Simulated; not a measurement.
# AlAs: energies, forces and stress near the listed structure, part 2 of 2

A set of self-consistent runs on AlAs under distortions that keep the symmetry, other functionals, to map its energy surface near the listed cell.

DFT PBE, scalar-relativistic, plane waves, PAW. Earlier steps stand in the parts before.

## Step 7: Changed: mp_grid.grid [5, 5, 5]

input.yaml reads:

```yaml
crystal:
  lattice:
    - [0.0, 2.969570768, 2.969570768]
    - [2.969570768, 0.0, 2.969570768]
    - [2.969570768, 2.969570768, 0.0]
  atoms:
    - { symbol: Al, position: [0.0, 0.0, 0.0] }
    - { symbol: As, position: [0.75, 0.75, 0.75] }
basis:
  ecutwfc: 500
kpoints:
  mp_grid: { grid: [5, 5, 5] }
hamiltonian:
  xc: r2scan
scf:
  occupations: { method: gaussian, width: 0.02 }
output:
  forces: true
  eigenvalues: true
  stress: true
```

Run with:

```sh
$ dft run input.yaml --threads 1 --pin off --max-ram 1331MiB --backend cpu --events-out ev --progress --plain --runs-dir out
```

Output:

```text
Warning: RAYON_NUM_THREADS=1 ignored (pool sized by the plan → 1); use --threads N
Engine: dft, x86_64-unknown-linux-gnu
Pseudopotentials: kind: paw
Pseudopotential: Al, paw, valence charge 3, recommended cutoff 500 eV (meta_gga), Al.paw
Pseudopotential: As, paw, valence charge 15, recommended cutoff 500 eV (meta_gga), As.paw
Functional definition: r2SCAN
  parameter k0 = 0.174
  parameter k1 = 0.065
  parameter a1 = 4.9479
  exchange = r2scan_x(k0 = k0, k1 = k1, a1 = a1)
  correlation = r2scan_c
Crystal: 2 atoms, lattice volume = 52.373 Å³
Basis set: ecut = 500 eV, 1363 PW (Γ), exchange–correlation on 128×128×128 points (64 copies of the dense FFT grid, shifted against one another)
Bands: 13, of which v1, the nominal top of the filled ones, is band 9 counted from 1 (8 counted from 0)
Symmetry: 24 space group operations
Space group: F-43m (ITA 216), of the structure as read, at distance tolerance 3.7e-5 Å
k-points: 10 of 125 (time reversal used)
Non-local potential: Al, projectors of the file, l = 0: 2, l = 1: 2, l = 2: 1
Non-local potential: As, projectors of the file, l = 0: 2, l = 1: 2, l = 2: 3, l = 3: 1
PAW form: soft (Blöchl's): semilocal exchange-correlation on the pseudo side does not see the compensation charge
PAW frozen core: Al, regenerated for the run's functional (the file was generated under x = pbe(κ = 0.804, μ = 0.2195149727645171), c = pbe(β = 0.06672455060314922))
PAW frozen core: As, regenerated for the run's functional (the file was generated under x = pbe(κ = 0.804, μ = 0.2195149727645171), c = pbe(β = 0.06672455060314922))
PAW one-centre angular grid: Al, 302 points (default); XC on 160 Gauss nodes
PAW one-centre angular grid: As, 590 points (default); XC on 160 Gauss nodes
Initial density: superposition of atomic densities (neutral atoms: chi_scale 0, normalization atom), corrected by the library's trained network
Initial wavefunctions: pseudopotential atomic-orbital guess
Functional: x = r2scan, c = r2scan; τ floored in thin density (d = 2e-4 eV/Å³)
SCF iter   1: F=—  HF=-5406.026453 eV  |F-HF|=—  |Δ(HF+E_count)|=         —  Δρ=3.33e-3  dr2=1.26e-2  dr2_τ=5.59e-3  ethr=1.77e-3  ⟨swp⟩=5.9  Hψ=809  notcnv=0
preconditioner: auto → none  [insulator: Δε(μ)=1.496 eV  Ē_g=9.836 eV  σ=0.020 eV  W_gap=1.00  n_scr=14 (ndim 8)  ℏωp=14.5 eV  f_vac=0.023  D(μ)=0.00/eV (n_scr^D=0)  ε∞_Penn≈3.2]
SCF iter   2: F=—  HF=-5406.038018 eV  |F-HF|=—  |Δ(HF+E_count)|=   1.16e-2  Δρ=1.51e-3  dr2=1.33e-3  dr2_τ=3.67e-5  ethr=6.98e-5  ⟨swp⟩=2.6  Hψ=348  notcnv=0
SCF iter   3: F=—  HF=-5406.037845 eV  |F-HF|=—  |Δ(HF+E_count)|=   1.73e-4  Δρ=6.81e-4  dr2=2.13e-4  dr2_τ=2.64e-6  ethr=7.36e-6  ⟨swp⟩=3.0  Hψ=260  notcnv=0
SCF iter   4: F=—  HF=-5406.037874 eV  |F-HF|=—  |Δ(HF+E_count)|=   2.89e-5  Δρ=1.13e-4  dr2=4.19e-6  dr2_τ=5.20e-8  ethr=1.18e-6  ⟨swp⟩=2.0  Hψ=160  notcnv=0
SCF iter   5: F=—  HF=-5406.037877 eV  |F-HF|=—  |Δ(HF+E_count)|=   2.53e-6  Δρ=1.69e-5  dr2=1.27e-7  dr2_τ=7.38e-10  ethr=2.33e-8  ⟨swp⟩=2.5  Hψ=194  notcnv=0
SCF iter   6: F=-5406.037877 eV  HF=-5406.037877 eV  |F-HF|=1.48e-8  |Δ(HF+E_count)|=   9.85e-8  Δρ=5.13e-6  dr2=1.82e-8  dr2_τ=3.56e-10  ethr=5.56e-10  ⟨swp⟩=5.9  Hψ=605  notcnv=0
SCF 1 converged in 6 iterations: F = -5406.037877 eV  dr2 = 1.82e-8
SCF converged after 6 iterations
Free energy (F): -5406.037877 eV
Harris-Foulkes:  -5406.037877 eV  (|F-HF|=1.48e-8)
Internal energy: -5406.037877 eV  (E = F + TS)
E sigma→0 (E₀):  -5406.037877 eV
Fermi energy:    5.458571 eV
--- Per-component energies (eV) ---
  E_band       = -301.010219
  E_kinetic    = 123.172585
  E_local      = -2225.259104  (includes V_loc(G=0)·N_el)
  E_nonlocal   = -660.588168
  E_hartree    = 1176.809030
  E_xc         = -109.400827
  E_vxc        = -113.248745  (∫ρ·V_xc dr)
  E_paw        = -2321.169899  (= ΣΔE_a)
  E_vpaw       = 215.773563  (= ΣTr[D̂ρ^β])
  E_aug_tail   = -0.000007  (compensation charges beyond the density's cutoff)
  E_vtau       = 5.517156  (kinetic-family band-sum trace: ∫τ·v_τ [+ j·A + Jᵃ·Aᵃ] dr)
  E_ewald      = -1388.083970
  E_core_change = -1.517516  (= ΣΔE_core)
  E_smearing   = -0.000000  (= −TS)
  E_closure    = 0.000000  (closes the sum)
  Σ components = -5406.037877   (vs F -5406.037877, Δ=0.00e0)
--- Forces (eV/Å), atoms counted from 1 ---
  atom   1  Al    -0.00000000     0.00000000     0.00000000
  atom   2  As     0.00000000     0.00000000    -0.00000000
  max |Σ_I F_I| component: 1.73e-16 eV/Å
--- Stress (GPa, compression-positive) ---
       -7.660507       0.000000      -0.000000
        0.000000      -7.660507       0.000000
       -0.000000       0.000000      -7.660507
  P = ⅓ Tr σ = -7.6605 GPa (-76.605 kbar)
--- Band table (eV; the first three rows and the last of 10) ---
  k-point 0: bands = ["-30.2901", "-30.2901", "-30.2901", "-30.2814", "-30.2814", "-6.8623", "4.6969", "4.6969", "4.6969", "6.2199", "9.1369", "9.1369", "9.1369"]
  k-point 1: bands = ["-30.2900", "-30.2899", "-30.2899", "-30.2814", "-30.2814", "-6.5350", "2.2051", "4.3844", "4.3844", "7.2469", "9.6486", "9.6486", "10.1885"]
  k-point 2: bands = ["-30.2899", "-30.2896", "-30.2896", "-30.2813", "-30.2813", "-5.8425", "-0.0505", "4.0004", "4.0004", "6.8456", "9.7145", "9.7145", "12.5666"]
  k-point 9: bands = ["-30.2900", "-30.2895", "-30.2891", "-30.2815", "-30.2811", "-5.3643", "-0.0119", "1.9782", "2.7767", "8.8778", "9.4847", "10.1788", "13.0401"]
```

It took 5.4 s on 1 thread of an x86-64 CPU, shared host; peak memory 0.44 GiB.

| run | ending | energy change | pressure (GPa) | gap (eV) | force (eV/Å) | cycles | time |
| --- | --- | --- | --- | --- | --- | --- | --- |
| step 6 | converged | 0 | -7.7 | 1.52 | 0.00 | 6 | 9.4 s |
| variant | converged | +13.6 meV/atom | -7.7 | 1.52 | 0.00 | 6 | 5.4 s |

Changing the k-point mesh moves the energy by +13.6 meV/atom. Sampling errors of the energy have no fixed sign. Cost: 5.4 s against 9.4 s. The variant is not converged in its settings.

## Step 8: A distortion that keeps the symmetry

What differs from the listed cell: strain xx, yy, zz, yz, xz, xy = +1.1, +1.1, +1.1, +0.0, +0.0, +0.0 %.

input.yaml reads:

```yaml
crystal:
  lattice:
    - [0.0, 2.86125136, 2.86125136]
    - [2.86125136, 0.0, 2.86125136]
    - [2.86125136, 2.86125136, 0.0]
  atoms:
    - { symbol: Al, position: [0.0, 0.0, 0.0] }
    - { symbol: As, position: [0.75, 0.75, 0.75] }
basis:
  ecutwfc: 420
kpoints:
  mp_grid: { grid: [8, 8, 8] }
hamiltonian:
  xc: pbe
scf:
  occupations: { method: gaussian, width: 0.02 }
output:
  forces: true
  stress: true
  eigenvalues: true
```

Run with:

```sh
$ dft run input.yaml --threads 1 --pin off --max-ram 1331MiB --backend cpu --events-out ev --progress --plain --runs-dir out
```

Output (excerpt; [...] marks lines left out):

```text
Warning: RAYON_NUM_THREADS=1 ignored (pool sized by the plan → 1); use --threads N
[...]
[... 4 set-up lines as earlier in the session ...]
[...]
Crystal: 2 atoms, lattice volume = 46.849 Å³
Basis set: ecut = 420 eV, 941 PW (Γ), exchange–correlation on 60×60×60 points (8 copies of the dense FFT grid, shifted against one another)
Bands: 13, of which v1, the nominal top of the filled ones, is band 9 counted from 1 (8 counted from 0)
[... 1 set-up line as earlier in the session ...]
Space group: F-43m (ITA 216), of the structure as read, at distance tolerance 3.6e-5 Å
k-points: 29 of 512 (time reversal used)
[...]
SCF iter   1: F=—  HF=-5394.615121 eV  |F-HF|=—  |Δ(HF+E_count)|=         —  Δρ=1.77e-3  dr2=2.74e-3  ethr=1.77e-3  ⟨swp⟩=6.0  Hψ=2334  notcnv=0
[...]
SCF iter   6: F=-5394.614353 eV  HF=-5394.614353 eV  |F-HF|=6.34e-10  |Δ(HF+E_count)|=   8.38e-9  Δρ=1.06e-6  dr2=4.03e-10  ethr=3.36e-11  ⟨swp⟩=1.4  Hψ=1148  notcnv=0
[...]
SCF converged after 6 iterations
Free energy (F): -5394.614353 eV
[...]
E sigma→0 (E₀):  -5394.614353 eV
Fermi energy:    6.765899 eV
[...]
--- Forces (eV/Å), atoms counted from 1 ---
  atom   1  Al    -0.00000000     0.00000000     0.00000000
  atom   2  As     0.00000000    -0.00000000    -0.00000000
[...]
--- Stress (GPa, compression-positive) ---
        0.210054       0.000000       0.000000
       -0.000000       0.210054       0.000000
        0.000000       0.000000       0.210054
  P = ⅓ Tr σ = 0.2101 GPa (2.101 kbar)
--- Band table (eV; the first three rows and the last of 29) ---
  k-point 0: bands = ["-28.3540", "-28.3540", "-28.3540", "-28.3446", "-28.3446", "-5.6685", "6.0164", "6.0164", "6.0164", "7.8154", "10.2632", "10.2632", "10.2632"]
[...]
```

Wall time 3.5 s (1 thread of an x86-64 CPU, shared host); peak memory 0.33 GiB.

## Step 9: Variant: ecutwfc 700 eV, xc revpbe, dr2_threshold 1.0e-08

Edit input.yaml of step 8 so:

```diff
@@ -9,3 +9,3 @@
 basis:
-  ecutwfc: 420
+  ecutwfc: "700 eV"
 kpoints:
@@ -13,8 +13,9 @@
 hamiltonian:
-  xc: pbe
+  xc: revpbe
 scf:
   occupations: { method: gaussian, width: 0.02 }
+  convergence: { dr2_threshold: 1.0e-08 }
 output:
   forces: true
+  eigenvalues: true
   stress: true
-  eigenvalues: true
```

Run with:

```sh
$ dft run input.yaml --threads 1 --pin off --max-ram 1331MiB --backend cpu --events-out ev --progress --plain --runs-dir out
```

Output (excerpt; [...] marks lines left out):

```text
Warning: output.stress: scf.convergence.dr2_threshold = 1e-8 eV is looser than the 2e-10 eV advised for a printed stress (1e-10 eV for each atom of the cell: 2). What an SCF threshold leaves in a stress goes as its square root, and in the free energy as the threshold itself, and one [...]
Warning: RAYON_NUM_THREADS=1 ignored (pool sized by the plan → 1); use --threads N
[...]
[... 3 set-up lines as earlier in the session ...]
Functional definition: revPBE
[...]
Crystal: 2 atoms, lattice volume = 46.849 Å³
Basis set: ecut = 700 eV, 1989 PW (Γ), exchange–correlation on 72×72×72 points (8 copies of the dense FFT grid, shifted against one another)
Bands: 13, of which v1, the nominal top of the filled ones, is band 9 counted from 1 (8 counted from 0)
[... 2 set-up lines as earlier in the session ...]
k-points: 29 of 512 (time reversal used)
[...]
SCF iter   1: F=—  HF=-5400.918239 eV  |F-HF|=—  |Δ(HF+E_count)|=         —  Δρ=1.63e-3  dr2=1.74e-3  ethr=1.77e-3  ⟨swp⟩=6.1  Hψ=2372  notcnv=0
[...]
SCF iter   6: F=-5400.917564 eV  HF=-5400.917564 eV  |F-HF|=2.33e-9  |Δ(HF+E_count)|=   2.03e-7  Δρ=1.27e-6  dr2=4.49e-10  ethr=5.56e-11  ⟨swp⟩=5.8  Hψ=1714  notcnv=0
[...]
SCF converged after 6 iterations
Free energy (F): -5400.917564 eV
[...]
E sigma→0 (E₀):  -5400.917564 eV
Fermi energy:    6.863308 eV
[...]
--- Forces (eV/Å), atoms counted from 1 ---
  atom   1  Al    -0.00000000     0.00000000     0.00000000
  atom   2  As     0.00000000    -0.00000000     0.00000000
[...]
--- Stress (GPa, compression-positive) ---
        1.334177      -0.000000      -0.000000
        0.000000       1.334177       0.000000
       -0.000000       0.000000       1.334177
  P = ⅓ Tr σ = 1.3342 GPa (13.342 kbar)
--- Band table (eV; the first three rows and the last of 29) ---
  k-point 0: bands = ["-28.2601", "-28.2601", "-28.2601", "-28.2506", "-28.2506", "-5.5741", "6.0855", "6.0855", "6.0855", "7.9846", "10.3535", "10.3535", "10.3535"]
[...]
```

Run time: 5.6 s. Hardware: 1 thread of an x86-64 CPU, shared host; peak memory 0.39 GiB.

| run | ending | energy change | pressure (GPa) | gap (eV) | force (eV/Å) | cycles | time |
| --- | --- | --- | --- | --- | --- | --- | --- |
| step 8 | converged | - | 0.2 | 1.50 | 0.00 | 6 | 3.5 s |
| variant | converged | not comparable | 1.3 | 1.56 | 0.00 | 6 | 5.6 s |

A change of functional puts the total energy on another scale; the pressure goes from 0.2 to 1.3 GPa and the gap on the mesh goes from 1.50 to 1.56 eV. The cutoff changed too. Cost: 5.6 s against 3.5 s.

## Step 10: All points side by side

The summary covers parts 1 to 2.

| step | case | energy (meV/atom) | pressure (GPa) | largest force (eV/Å) | gap on the mesh (eV) |
| --- | --- | --- | --- | --- | --- |
| 2 | another functional, on a distorted cell: LDA | n/a | 7.2 | 0.00 | 1.18 |
| 4 | a change within the space group | +0.0 | 4.9 | 0.00 | 1.39 |
| 6 | functional and cell changed: r2SCAN | n/a | -7.7 | 0.00 | 1.52 |
| 8 | a distortion that keeps the symmetry | -21.2 | 0.2 | 0.00 | 1.50 |

Energies are counted from step 4, with the smearing taken to zero. Other atoms or functionals have another zero of energy (n/a). 

Among the distorted cells of the listed formula and level the gap runs from 1.39 eV to 1.50 eV.

The gaps are Kohn-Sham values of a semilocal functional, not quasiparticle or optical gaps. Such gaps usually fall short of the measured ones.
